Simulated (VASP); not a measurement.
Runs of VASP 6.6.1 on YN. The structure is hexagonal, space group P6_3/mmc (No. 194). Conventional cell: a = 4.040 Å, b = 4.040 Å, c = 4.930 Å, α = 90.00°, β = 90.00°, γ = 120.00°. Around Y (site symmetry -6m2) lie 5 N at 2.33 to 2.46 Å. Around N (site symmetry -6m2) lie 5 Y at 2.33 to 2.46 Å. The cell comes from a database or a generator and needn't be the stable form of this composition.

| k mesh | mesh quality | gap on the mesh (eV) | pressure (GPa) |
| --- | --- | --- | --- |
| 6 × 6 × 5 | not flagged | 0.74 | -4.0 |
| 5 × 5 × 4 | not flagged | 1.02 | -4.0 |
| 4 × 4 × 3 | coarse | (b) | (a) |
| 8 × 8 × 6 | not flagged | 0.85 | -4.0 |

Alike in all rows: task single point; level PBE+D4; potentials or basis VASP PAW PBE potentials, release 64 (Y_sv, N); no spin polarisation; cell as given; cutoff (eV) 520; smearing gaussian 0.01 eV.

Question: Estimate the missing entries.

Answer: (a) -3.9; (b) 1.10.

Caveats: some runs use coarse meshes; an odd mesh through Γ misses points on the zone boundary, where band edges often lie (some runs).

A k mesh can miss the band edges, and the runs leave out spin-orbit coupling on Y.

Cost: 4 timed runs behind this (PBE+D4 single point; inputs of 4 atoms) needed 23 to 46 s of wall time each, on one MPI rank of AMD EPYC 9R45 (Zen 5). Launch command: `mpirun -np 1 vasp_std > vasp.out`. The hosts were shared, so the times are rough.
